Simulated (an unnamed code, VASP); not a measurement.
**One calculation of Cu2O (Cuprite), two programs**

The input INCAR:

```
SYSTEM = Cu2O
PREC = Accurate
ENCUT = 400
EDIFF = 1E-6
ISMEAR = -1
SIGMA = 0.05
LREAL = .False.
LASPH = .True.
NELM = 100
ALGO = Normal
ISIF = 2
LWAVE = .False.
LCHARG = .False.
LMAXMIX = 4
GGA = PE
```

File KPOINTS:

```
regular mesh
0
Gamma
  6 6 6
  0 0 0
```

The input POSCAR:

```
Cu2O
1.0
    4.2600000000      0.0000000000      0.0000000000
    0.0000000000      4.2600000000      0.0000000000
    0.0000000000      0.0000000000      4.2600000000
Cu O
4 2
Direct
    0.7500000000      0.2500000000      0.7500000000
    0.7500000000      0.7500000000      0.2500000000
    0.2500000000      0.7500000000      0.7500000000
    0.2500000000      0.2500000000      0.2500000000
    0.5000000000      0.5000000000      0.5000000000
    0.0000000000      0.0000000000      0.0000000000
```

The input KPOINTS_OPT:

```
path GXMGRX,MR
20
line-mode
reciprocal
 0.0000000000  0.0000000000  0.0000000000  G
 0.0000000000  0.5000000000  0.0000000000  X

 0.0000000000  0.5000000000  0.0000000000  X
 0.5000000000  0.5000000000  0.0000000000  M

 0.5000000000  0.5000000000  0.0000000000  M
 0.0000000000  0.0000000000  0.0000000000  G

 0.0000000000  0.0000000000  0.0000000000  G
 0.5000000000  0.5000000000  0.5000000000  R

 0.5000000000  0.5000000000  0.5000000000  R
 0.0000000000  0.5000000000  0.0000000000  X

 0.5000000000  0.5000000000  0.0000000000  M
 0.5000000000  0.5000000000  0.5000000000  R
```

File input.yaml:

```yaml
crystal:
  lattice:
    - [4.26, 0.0, 0.0]
    - [0.0, 4.26, 0.0]
    - [0.0, 0.0, 4.26]
  atoms:
    - { symbol: Cu, position: [0.75, 0.25, 0.75] }
    - { symbol: Cu, position: [0.75, 0.75, 0.25] }
    - { symbol: Cu, position: [0.25, 0.75, 0.75] }
    - { symbol: Cu, position: [0.25, 0.25, 0.25] }
    - { symbol: O, position: [0.5, 0.5, 0.5] }
    - { symbol: O, position: [0.0, 0.0, 0.0] }
hamiltonian:
  xc: pbe
  pseudopotentials: { kind: paw }
kpoints:
  mp_grid: { grid: [6, 6, 6] }
  band_path:
    path:
      - [[0.0, 0.0, 0.0], [0.0, 0.5, 0.0], [0.5, 0.5, 0.0], [0.0, 0.0, 0.0], [0.5, 0.5, 0.5], [0.0, 0.5, 0.0]]
      - [[0.5, 0.5, 0.0], [0.5, 0.5, 0.5]]
    npoints: 14
scf:
  occupations: { method: fermi_dirac, width: 0.05 }
  n_extra_bands: 15
output:
  forces: true
  stress: true
  eigenvalues: true
  fatbands: false
  write_density: true
  write_potential: true
  elf: true
  volumetric_format: npy
```

Alike in both runs: task band structure; functional PBE; k mesh 6 × 6 × 6; occupations fermi-dirac, width 0.05 eV; no spin polarisation.

```csv
,VASP,unnamed code
version,VASP 6.6.1,unnamed code
potentials or method,"VASP PAW PBE potentials, release 64 (Cu, O_s)",unnamed-code PAW
plane-wave cutoff (eV),400,420
valence electrons in the cell,56,88
```

|  | VASP | unnamed code | unnamed code less VASP |
| --- | --- | --- | --- |
| gap on the k mesh at the Fermi level (eV) | 0.54 | 0.53 | -0.007 |
| least direct gap on the mesh (eV) | 0.54 | 0.53 | -0.007 |
| gap along the band path (eV) | 0.54 | 0.53 | -0.006 |
| pressure (GPa) | 4.2 | 3.2 | -0.94 |

The two sets of potentials don't hold the same shells in valence.

Caveats: the pressure holds a Pulay correction of +0.4 GPa for the finite cutoff (unnamed code).

Run times:

- unnamed code: 14 s of wall time on 2 threads of an Intel Xeon at 2.5 GHz (Skylake/Cascade Lake), started by `dft run input.yaml --threads 2 --pin off --max-ram 5632MiB --backend cpu --events-out ev --progress --plain --runs-dir out`.

Each time is that of a single run on a host shared with other jobs, which can slow it. A time includes anything else that the run computed. The unnamed code was a development build.
